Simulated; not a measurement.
Notes on YbH2

```yaml
crystal:
  lattice:
    - [5.85799, 0.00000, 0.00000]
    - [0.00000, 3.55468, 0.00000]
    - [0.00000, 0.00000, 6.76136]
  atoms:
    - { symbol: H, position: [0.97900, 0.25000, 0.67500] }
    - { symbol: H, position: [0.52100, 0.75000, 0.17500] }
    - { symbol: H, position: [0.47900, 0.25000, 0.82500] }
    - { symbol: H, position: [0.02100, 0.75000, 0.32500] }
    - { symbol: H, position: [0.35800, 0.25000, 0.43300] }
    - { symbol: H, position: [0.14200, 0.75000, 0.93300] }
    - { symbol: H, position: [0.85800, 0.25000, 0.06700] }
    - { symbol: H, position: [0.64200, 0.75000, 0.56700] }
    - { symbol: Yb, position: [0.24300, 0.25000, 0.11100] }
    - { symbol: Yb, position: [0.25700, 0.75000, 0.61100] }
    - { symbol: Yb, position: [0.74300, 0.25000, 0.38900] }
    - { symbol: Yb, position: [0.75700, 0.75000, 0.88900] }
```

Level: r2SCAN, no spin polarisation; 500 eV; 3×5×3 Γ-centred mesh; fermi-dirac occupations (width 0.1 eV); the program, fixed geometry.

(1) What is the formation energy?

(2) Which atom feels the largest force, and which way?

(3) Metal or insulator?

(4) What do density and ELF say about some of the short contacts?

Origin: a database entry at a rescaled volume. Caveats: no spin polarisation, so a magnetic state may lie lower; the k mesh is coarse if the cell is a metal; the gap is not wide against the smearing; f levels without a U or exact exchange are poorly placed.

Answers

(1) -0.70 eV an atom against the elements' usual phases (free molecules for gases, crystals otherwise, with no correction for O₂ or N₂), so it is bound against them; other compounds may still compete. Relaxing would lower it.

(2) The largest is on H5 (and as large on other atoms): 0.11 eV/Å, components (0.00, 0.00, -0.11). It makes 122° with the line to a nearest neighbour, Yb10 at 2.23 Å.

(3) Counting bands on this mesh leaves a gap of 0.48 eV, but it is narrow, so a finer mesh and a narrower smearing would have to settle it.

(4) H–Yb at 2.23 Å: least valence density 0.24 e/Å³ and ELF 0.15 there. H–H at 2.60 Å: least valence density 0.10 e/Å³ and ELF 0.11 there. These are pseudo-fields; inside the PAW spheres they differ from the all-electron ones.

The run behind this (12 atoms in its input) took 2 min of wall time on one thread (processor not recorded). The program was a development build.
